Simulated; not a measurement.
## CsICl$_{2}$, one cell by several methods

```xyz
4
Lattice="3.1837 1.8381 4.1459 -3.1837 1.8381 4.1459 0.0000 -3.6762 4.1459" Properties=species:S:1:pos:R:3 pbc="T T T"
Cs    0.0000    0.0000    0.0000
I     0.0000    0.0000    6.2188
Cl    0.0000    0.0000    8.7754
Cl    0.0000    0.0000    3.6622
```

Atom numbers follow the list: Cs1, I2, Cl3, Cl4.

Structure from Materials Project entry mp-22990 (possibly hypothetical), not relaxed further.

No spin–orbit coupling, which matters for the heavy atoms here.

All numbers are computed: DFT, PBEsol, PAW with the program's default frozen-core files, scalar-relativistic; DFT, PBEsol, all-electron LAPW, scalar-relativistic.

For PAW: a Γ-centred 5×5×5 k mesh, Fermi–Dirac smearing of 0.02 eV, cutoff 420 eV, no spin polarisation; the PAW files were made with PBE, and the program remakes their frozen cores for this functional. LAPW targets a basis error of 1 meV/atom. The runs share mesh, smearing and spin set-up. Plane-wave (PAW) pressures include the program's estimate of the Pulay term.

Stress and pressure are positive in compression.

Levels count from the top of the valence band.

PAW results:

```csv
quantity,PAW
pressure (GPa),-0.69
stress xx (GPa),-0.60
stress zz (GPa),-0.86
"force on Cl3, z (eV/Å)",-0.083
band gap (eV),2.162
highest filled level at T (eV),-0.114
lowest empty level at T (eV),2.352
highest filled level at S0 (eV),-0.094
lowest empty level at S0 (eV),2.479
highest filled level at F (eV),0.000
lowest empty level at F (eV),2.474
```

(1) What does LAPW (all electrons) give for the same quantities?

## Answers

(1) 
| quantity | LAPW |
| --- | --- |
| pressure (GPa) | -0.68 |
| stress xx (GPa) | -0.60 |
| stress zz (GPa) | -0.85 |
| force on Cl3, z (eV/Å) | -0.081 |
| band gap (eV) | 2.176 |
| highest filled level at T (eV) | -0.114 |
| lowest empty level at T (eV) | 2.367 |
| highest filled level at S0 (eV) | -0.093 |
| lowest empty level at S0 (eV) | 2.494 |
| highest filled level at F (eV) | 0.000 |
| lowest empty level at F (eV) | 2.489 |

Timing: of two timed runs behind this (inputs of 4 atoms), the shorter took 36 s of wall time and the longer 1.9 min, on one thread (processor not recorded). The program was a development build.
